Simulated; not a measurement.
# In2Au (Fm-3m): notebook

The runs below take In2Au through relaxation of cell and atoms, with PBE+D4, PBEsol+D3(BJ).

Program: an electronic-structure code. These are calculated values, not measurements. Logs are shortened: lines on timing, memory, paths and dates and some standing lists are left out, and cuts for length are marked.

## 1. The structure

The structure is cubic, space group Fm-3m (No. 225). The conventional cell has a = 6.502 Å, b = 6.502 Å, c = 6.502 Å, α = 90.00°, β = 90.00°, γ = 90.00°. Au (site symmetry m-3m) has 8 In at 2.82 Å as nearest neighbours. Around In (site symmetry -43m) lie 4 Au at 2.82 Å.

## 2. Relaxation of cell and atoms, PBE+D4

input.yaml

```yaml
crystal:
  lattice:
    - [0.0, 3.251, 3.251]
    - [3.251, 0.0, 3.251]
    - [3.251, 3.251, 0.0]
  atoms:
    - { symbol: Au, position: [0.0, 0.0, 0.0] }
    - { symbol: In, position: [0.75, 0.75, 0.75] }
    - { symbol: In, position: [0.25, 0.25, 0.25] }
hamiltonian:
  xc: pbe
  pseudopotentials: { kind: paw }
  dispersion: d4
kpoints:
  mp_grid: { grid: [7, 7, 7] }
scf:
  occupations: { method: fermi_dirac, width: 0.05 }
output:
  forces: true
  stress: true
  write_density: true
  write_potential: true
  elf: true
  volumetric_format: npy
relax:
  f_tol: 0.01
  max_steps: 40
  cell: { stress_tol: 0.05 }
```

Potentials or basis: built-in PAW.

Run with:

```
dft run input.yaml --threads 2 --pin off --max-ram 5632MiB --backend cpu --events-out ev --progress --plain --runs-dir out
```

Log:

```text
Warning: RAYON_NUM_THREADS=2 ignored (pool sized by the plan → 2); use --threads N
Engine: dft, x86_64-unknown-linux-gnu
Pseudopotentials: kind: paw
Pseudopotential: Au, paw, valence charge 19, recommended cutoff 420 eV (normal), Au.paw
Pseudopotential: In, paw, valence charge 13, recommended cutoff 420 eV (normal), In.paw
Functional definition: PBE
  parameter kappa = 0.804
  parameter beta = 0.06672455060314922
  exchange = pbe_x(kappa = kappa, mu = beta*pi^2/3)
  correlation = pbe_c(beta = beta)
Crystal: 3 atoms, lattice volume = 68.720 Å³
Basis set: ecut = 420 eV, 1363 PW (Γ), exchange–correlation on 64×64×64 points (8 copies of the dense FFT grid, shifted against one another)
Bands: 27, of which v1, the nominal top of the filled ones, is band 23 counted from 1 (22 counted from 0)
Symmetry: 48 space group operations
Space group: Fm-3m (ITA 225), of the structure as read, at distance tolerance 4.1e-5 Å
k-points: 20 of 343
Non-local potential: Au, projectors of the file, l = 0: 3, l = 1: 2, l = 2: 2, l = 3: 1
Non-local potential: In, projectors of the file, l = 0: 2, l = 1: 2, l = 2: 2, l = 3: 2
PAW form: soft (Blöchl's): semilocal exchange-correlation on the pseudo side does not see the compensation charge
PAW one-centre angular grid: Au, 590 points (default); XC on 64 Gauss nodes
PAW one-centre angular grid: In, 590 points (default); XC on 64 Gauss nodes
Initial density: superposition of atomic densities (neutral atoms: chi_scale 0, normalization atom), corrected by the library's trained network
Initial wavefunctions: pseudopotential atomic-orbital guess
Functional: x = pbe(κ = 0.804, μ = 0.2195149727645171), c = pbe(β = 0.06672455060314922)
SCF iter   1: F=—  HF=-24346.962070 eV  |F-HF|=—  |Δ(HF+E_count)|=         —  Δρ=1.43e-3  dr2=1.28e-3  ethr=1.77e-3  ⟨swp⟩=6.0  Hψ=2209  notcnv=0
preconditioner: auto → LDOS  [metal: Δε(μ)=0.042 eV  Ē_g=13.941 eV  σ=0.050 eV  W_gap=0.21  n_scr=14 (ndim 8)  ℏωp=27.2 eV  f_vac=0.044  D(μ)=1.91/eV (n_scr^D=14)  β→1.0]
SCF iter   2: F=—  HF=-24346.963228 eV  |F-HF|=—  |Δ(HF+E_count)|=   1.16e-3  Δρ=8.18e-4  dr2=3.58e-4  ethr=2.84e-6  ⟨swp⟩=2.1  Hψ=1190  notcnv=0  defer=1
SCF iter   3: F=—  HF=-24346.963195 eV  |F-HF|=—  |Δ(HF+E_count)|=   3.32e-5  Δρ=3.67e-4  dr2=8.29e-5  ethr=7.97e-7  ⟨swp⟩=2.0  Hψ=962  notcnv=0  defer=3
SCF iter   4: F=—  HF=-24346.963180 eV  |F-HF|=—  |Δ(HF+E_count)|=   1.51e-5  Δρ=1.43e-4  dr2=1.32e-5  ethr=1.84e-7  ⟨swp⟩=3.0  Hψ=987  notcnv=0  defer=3
SCF iter   5: F=—  HF=-24346.963176 eV  |F-HF|=—  |Δ(HF+E_count)|=   3.97e-6  Δρ=4.37e-5  dr2=1.23e-6  ethr=2.92e-8  ⟨swp⟩=2.0  Hψ=788  notcnv=0  defer=3
SCF iter   6: F=-24346.963175 eV  HF=-24346.963175 eV  |F-HF|=8.55e-10  |Δ(HF+E_count)|=   2.64e-7  Δρ=5.14e-6  dr2=1.38e-8  ethr=2.22e-10  ⟨swp⟩=6.8  Hψ=3783  notcnv=0
SCF 1 converged in 6 iterations: F = -24346.963175 eV  dr2 = 1.38e-8
relax step   1: F+E_penalty+E_count = -24346.96317547 eV  Δ(F+E_penalty+E_count) = +0.000e0 eV  max|allowed force component| = 2.159e-17 eV/Å  Δτ_max = 0.0000 Å  P = +2.951 GPa  Ω = 68.720 Å³  (6 SCF iters, dr2 threshold 1.00e-7 eV, accepted)
Crystal: 3 atoms, lattice volume = 73.728 Å³
[... 19 lines left out ...]
SCF iter   2: F=—  HF=-24346.991857 eV  |F-HF|=—  |Δ(HF+E_count)|=   1.12e-3  Δρ=2.44e-3  dr2=4.11e-3  ethr=1.90e-5  ⟨swp⟩=2.0  Hψ=1037  notcnv=0
SCF iter   3: F=—  HF=-24346.990936 eV  |F-HF|=—  |Δ(HF+E_count)|=   9.20e-4  Δρ=4.01e-4  dr2=1.81e-4  ethr=9.14e-6  ⟨swp⟩=2.0  Hψ=961  notcnv=0
SCF iter   4: F=—  HF=-24346.990897 eV  |F-HF|=—  |Δ(HF+E_count)|=   3.97e-5  Δρ=7.63e-5  dr2=5.11e-6  ethr=4.02e-7  ⟨swp⟩=2.0  Hψ=666  notcnv=0
SCF iter   5: F=—  HF=-24346.990897 eV  |F-HF|=—  |Δ(HF+E_count)|=   2.33e-7  Δρ=2.92e-5  dr2=3.99e-7  ethr=1.14e-8  ⟨swp⟩=2.0  Hψ=907  notcnv=0
SCF iter   6: F=-24346.990897 eV  HF=-24346.990897 eV  |F-HF|=6.10e-9  |Δ(HF+E_count)|=   1.52e-7  Δρ=4.57e-6  dr2=5.69e-9  ethr=6.67e-10  ⟨swp⟩=8.1  Hψ=3474  notcnv=0
SCF 3 converged in 6 iterations: F = -24346.990897 eV  dr2 = 5.69e-9
relax step   3: F+E_penalty+E_count = -24346.99089672 eV  Δ(F+E_penalty+E_count) = -7.978e-3 eV  max|allowed force component| = 1.103e-16 eV/Å  Δτ_max = 0.0000 Å  P = -0.077 GPa  Ω = 72.084 Å³  energy of the carried Pulay correction = -1.254e-3 eV  (6 SCF iters, dr2 threshold 3.00e-7 eV, accepted)
Crystal: 3 atoms, lattice volume = 71.987 Å³
iter 1 solved again at ethr=4.78e-8 eV; its pass at ethr=3.10e-3 eV (dr2=2.15e-5 eV) is discarded
SCF iter   1: F=—  HF=-24346.990970 eV  |F-HF|=—  |Δ(HF+E_count)|=         —  Δρ=1.61e-4  dr2=3.22e-5  ethr=4.78e-8  ⟨swp⟩=2.0  Hψ=2605  notcnv=0
preconditioner: auto → LDOS  [metal: Δε(μ)=0.097 eV  Ē_g=13.668 eV  σ=0.050 eV  W_gap=0.45  n_scr=14 (ndim 8)  ℏωp=26.6 eV  f_vac=0.047  D(μ)=1.56/eV (n_scr^D=14)  β→1.0]
SCF iter   2: F=—  HF=-24346.990978 eV  |F-HF|=—  |Δ(HF+E_count)|=   7.46e-6  Δρ=1.51e-4  dr2=1.59e-5  ethr=4.78e-8  ⟨swp⟩=2.0  Hψ=967  notcnv=0
SCF iter   3: F=—  HF=-24346.990941 eV  |F-HF|=—  |Δ(HF+E_count)|=   3.63e-5  Δρ=2.49e-5  dr2=7.10e-7  ethr=3.54e-8  ⟨swp⟩=2.0  Hψ=961  notcnv=0
SCF iter   4: F=—  HF=-24346.990955 eV  |F-HF|=—  |Δ(HF+E_count)|=   1.32e-5  Δρ=4.76e-6  dr2=2.06e-8  ethr=1.58e-9  ⟨swp⟩=2.0  Hψ=667  notcnv=0
SCF iter   5: F=-24346.990955 eV  HF=-24346.990955 eV  |F-HF|=1.34e-9  |Δ(HF+E_count)|=  8.44e-10  Δρ=1.85e-6  dr2=1.60e-9  ethr=3.26e-11  ⟨swp⟩=7.7  Hψ=3027  notcnv=0
SCF 4 converged in 5 iterations: F = -24346.990955 eV  dr2 = 1.60e-9
relax step   4: F+E_penalty+E_count = -24346.99095451 eV  Δ(F+E_penalty+E_count) = -5.779e-5 eV  max|allowed force component| = 1.542e-16 eV/Å  Δτ_max = 0.0000 Å  P = +0.002 GPa  Ω = 71.987 Å³  energy of the carried Pulay correction = -1.219e-3 eV  (5 SCF iters, dr2 threshold 1.47e-8 eV, accepted)
Initial wavefunctions: pseudopotential atomic-orbital guess (no wavefunctions were taken with the density)
iter 1 solved again at ethr=2.19e-8 eV; its pass at ethr=3.10e-3 eV (dr2=9.85e-6 eV) is discarded
SCF iter   1: F=—  HF=-24346.991923 eV  |F-HF|=—  |Δ(HF+E_count)|=         —  Δρ=1.60e-4  dr2=1.55e-6  ethr=2.19e-8  ⟨swp⟩=3.8  Hψ=3810  notcnv=0
SCF iter   2: F=—  HF=-24346.992086 eV  |F-HF|=—  |Δ(HF+E_count)|=   1.64e-4  Δρ=3.96e-5  dr2=7.47e-7  ethr=3.45e-9  ⟨swp⟩=2.0  Hψ=986  notcnv=0
SCF iter   3: F=—  HF=-24346.992086 eV  |F-HF|=—  |Δ(HF+E_count)|=   5.84e-7  Δρ=1.12e-5  dr2=5.78e-8  ethr=1.66e-9  ⟨swp⟩=2.0  Hψ=906  notcnv=0
SCF iter   4: F=—  HF=-24346.992086 eV  |F-HF|=—  |Δ(HF+E_count)|=   2.17e-7  Δρ=1.90e-6  dr2=1.26e-9  ethr=1.28e-10  ⟨swp⟩=2.0  Hψ=899  notcnv=0
SCF iter   5: F=—  HF=-24346.992086 eV  |F-HF|=—  |Δ(HF+E_count)|=   8.94e-9  Δρ=4.19e-7  dr2=1.15e-10  ethr=2.81e-12  ⟨swp⟩=2.0  Hψ=901  notcnv=0
SCF iter   6: F=-24346.992086 eV  HF=-24346.992086 eV  |F-HF|=7.28e-12  |Δ(HF+E_count)|=  2.76e-10  Δρ=4.17e-8  dr2=2.03e-12  ethr=1.00e-12  ⟨swp⟩=6.0  Hψ=2461  notcnv=0
SCF 5 converged in 6 iterations: F = -24346.992086 eV  dr2 = 2.03e-12
relax step   5: F+E_penalty+E_count = -24346.99208613 eV  Δ(F+E_penalty+E_count) = -1.132e-3 eV  max|allowed force component| = 1.049e-16 eV/Å  Δτ_max = 0.0000 Å  P = -0.009 GPa  Ω = 71.987 Å³  stress off target by 8.58e-3 GPa  SCF on the basis re-selected at this cell (its energy is not comparable with the rows above)  (6 SCF iters)
basis re-selected at this cell: Δ(F+E_penalty+E_count) = -1.132e-3 eV, ΔP = -0.011 GPa vs the last step (what re-selecting the basis moved, of the pressure what is left beyond the Pulay correction that the steps carried, after the strain that the cell walked since its last selection, with what the two solves' SCF thresholds leave and, on support functions, any second-order correction that the steps lacked; it is no measure of the basis error at this ecutwfc). This SCF's stress stands 8.58e-3 GPa from its target on what of the cell is left free (relax.cell.stress_tol is 5.00e-2 GPa) and its largest allowed force component is 1.05e-16 eV/Å (relax.f_tol is 1.00e-2 eV/Å): within both
SCF converged after 6 iterations
Free energy (F): -24346.992086 eV
Harris-Foulkes:  -24346.992086 eV  (|F-HF|=7.28e-12)
Internal energy: -24346.979805 eV  (E = F + TS)
E sigma→0 (E₀):  -24346.985946 eV
Entropy (-TS):   -0.012281 eV (-4.094 meV/atom)
Fermi energy:    12.229010 eV
--- Per-component energies (eV) ---
  E_band       = -378.546193
  E_kinetic    = 1089.909327
  E_local      = -4780.574304  (includes V_loc(G=0)·N_el)
  E_nonlocal   = 804.888325
  E_hartree    = 1973.586923
  E_xc         = -660.311802
  E_vxc        = -475.980559  (∫ρ·V_xc dr)
  E_paw        = -18013.520636  (= ΣΔE_a)
  E_vpaw       = -963.964372  (= ΣTr[D̂ρ^β])
  E_aug_tail   = 0.001486  (compensation charges beyond the density's cutoff)
  E_ewald      = -4759.701321
  E_disp       = -1.257804  (pairwise vdW)
  E_smearing   = -0.012281  (= −TS)
  E_closure    = 0.000000  (closes the sum)
  Σ components = -24346.992086   (vs F -24346.992086, Δ=0.00e0)
--- Forces (eV/Å), atoms counted from 1 ---
  atom   1  Au     0.00000000     0.00000000     0.00000000
  atom   2  In    -0.00000000    -0.00000000    -0.00000000
  atom   3  In     0.00000000     0.00000000     0.00000000
  max |Σ_I F_I| component: 7.40e-17 eV/Å
--- Stress (GPa, compression-positive) ---
       -0.008577       0.000000       0.000000
        0.000000      -0.008577       0.000000
        0.000000       0.000000      -0.008577
  P = ⅓ Tr σ = -0.0086 GPa (-0.086 kbar)
--- Band table (eV; the first three rows and the last of 20) ---
  k-point 0: bands = ["-94.0606", "-45.4790", "-45.4790", "-45.4790", "-2.6205", "-2.6205", "-2.4846", "-2.4846", "-2.4846", "-2.2412", "-2.2412", "-2.2412", "-2.0659", "-2.0659", "2.5430", "6.7882", "6.7882", "6.7882", "7.5821", "7.5821", "12.2882", "15.1896", "15.1896", "15.1896", "15.8670", "15.8670", "15.8670"]
  k-point 1: bands = ["-94.0606", "-45.4791", "-45.4790", "-45.4790", "-2.5937", "-2.5937", "-2.4833", "-2.4719", "-2.4719", "-2.2520", "-2.2520", "-2.2468", "-2.0951", "-2.0951", "2.7775", "6.6325", "6.8482", "6.8482", "7.5605", "7.5605", "11.7503", "13.5373", "14.4425", "14.4425", "15.8981", "16.3149", "16.3149"]
  k-point 2: bands = ["-94.0606", "-45.4791", "-45.4790", "-45.4790", "-2.5191", "-2.5191", "-2.4664", "-2.4364", "-2.4364", "-2.2835", "-2.2835", "-2.2750", "-2.1750", "-2.1750", "3.4474", "6.3123", "6.9673", "6.9673", "7.5390", "7.5390", "9.6770", "13.4547", "13.6274", "13.6274", "15.5466", "16.0686", "16.0686"]
  k-point 19: bands = ["-94.0606", "-45.4792", "-45.4791", "-45.4791", "-2.4921", "-2.4858", "-2.4770", "-2.4160", "-2.3538", "-2.3445", "-2.3139", "-2.2669", "-2.2339", "-2.1986", "5.7344", "5.9868", "6.9299", "7.1920", "7.3878", "7.6872", "8.2772", "8.6862", "10.5853", "14.6020", "16.5131", "17.1514", "18.4665"]
--- Relaxed structure (4 steps of the walk, 4 accepted, 1 SCFs on fresh bases) ---
  F+E_penalty+E_count = -24346.99208613 eV   max|allowed force component| = 1.049e-16 eV/Å   (the final SCF, on the basis selected at the relaxed cell)
  cell:  # Å, volume = 71.9874 Å³
    - [-1.7196880611022619e-34, 3.30173508469572, 3.30173508469572]
    - [3.30173508469572, 1.783380211513456e-34, 3.30173508469572]
    - [3.30173508469572, 3.30173508469572, 5.795985687418734e-34]
  atoms:
    - { symbol: Au, position: [1.2023074657523533e-34, -9.307855059930537e-35, -3.09576173816474e-35] }
    - { symbol: In, position: [0.7500000000000001, 0.7500000000000001, 0.7500000000000001] }
    - { symbol: In, position: [0.25, 0.25, 0.25] }
```

It took 4.1 s on 2 threads of Intel Xeon Platinum 8488C (Sapphire Rapids), shared host; peak memory 0.44 GiB.

What came out:

- Free energy: -24346.9921 eV
- Relaxed volume: 24.00 Å³/atom
- Relaxed cell: a = 4.669 Å, b = 4.669 Å, c = 4.669 Å, α = 60.00°, β = 60.00°, γ = 60.00°
- Space group after relaxing (to 0.05 Å): Fm-3m (No. 225)
- Energy gained by relaxing: 9.6 meV/atom
- Ionic steps: 5
- Pressure after relaxing: 0.0 GPa
- Band gap on the k mesh: none (metal or under the smearing width)

Step by step:
```csv
step,energy change (eV),largest force (eV/Å),volume (Å³)
1,0.0000,0.0000,68.72
2,-0.0197,0.0000,73.73
3,-0.0277,0.0000,72.08
4,-0.0278,0.0000,71.99
5,-0.0289,0.0000,71.99
```

Final structure:
```xyz
3
Lattice="0.0000 3.3017 3.3017 3.3017 0.0000 3.3017 3.3017 3.3017 0.0000" Properties=species:S:1:pos:R:3 pbc="T T T"
Au    0.0000    0.0000    0.0000
In    4.9526    4.9526    4.9526
In    1.6509    1.6509    1.6509
```

Caveat: the plane-wave basis is chosen anew once the cell has moved, so the energies of steps on either side of that aren't comparable; pairwise dispersion overbinds metals, which lowers pressure and volume. The run has no spin-orbit coupling, so splittings on Au are missing.

## 3. Relaxation of cell and atoms, PBEsol+D3(BJ)

Edit input.yaml of step 2 so:

```diff
@@ -10,5 +10,5 @@
 hamiltonian:
-  xc: pbe
+  xc: pbesol
   pseudopotentials: { kind: paw }
-  dispersion: d4
+  dispersion: d3bj
 kpoints:
@@ -20,6 +20,2 @@
   stress: true
-  write_density: true
-  write_potential: true
-  elf: true
-  volumetric_format: npy
 relax:
```

Potentials or basis: built-in PAW.

Run with:

```
dft run input.yaml --threads 2 --pin off --max-ram 5632MiB --backend cpu --events-out ev --progress --plain --runs-dir out
```

Run time: 3.5 s. Hardware: 2 threads of Intel Xeon Platinum 8488C (Sapphire Rapids), shared host; peak memory 0.44 GiB.

The run converged. Its results:

- Free energy: -24059.9613 eV
- Relaxed volume: 22.40 Å³/atom
- Relaxed cell: a = 4.564 Å, b = 4.564 Å, c = 4.564 Å, α = 60.00°, β = 60.00°, γ = 60.00°
- Space group after relaxing (to 0.05 Å): Fm-3m (No. 225)
- Energy gained by relaxing: 2.5 meV/atom
- Ionic steps: 5
- Pressure after relaxing: 0.0 GPa

Step by step:
| step | energy change (eV) | largest force (eV/Å) | volume (Å³) |
| --- | --- | --- | --- |
| 1 | 0.0000 | 0.0000 | 68.72 |
| 2 | -0.0044 | 0.0000 | 66.17 |
| 3 | -0.0081 | 0.0000 | 67.29 |
| 4 | -0.0081 | 0.0000 | 67.21 |
| 5 | -0.0076 | 0.0000 | 67.21 |

Final structure:
```
Au In
1.0
     0.00000    3.22705    3.22705
     3.22705    0.00000    3.22705
     3.22705    3.22705    0.00000
Au In
1 2
Direct
  0.00000 0.00000 0.00000
  0.75000 0.75000 0.75000
  0.25000 0.25000 0.25000
```

Caveat: the plane-wave basis is chosen anew once the cell has moved, so the energies of steps on either side of that aren't comparable; the PAW data sets come from PBE, with cores solved anew for the run's functional, which leaves a small shift of forces and pressure. The run has no spin-orbit coupling, so splittings on Au are missing.
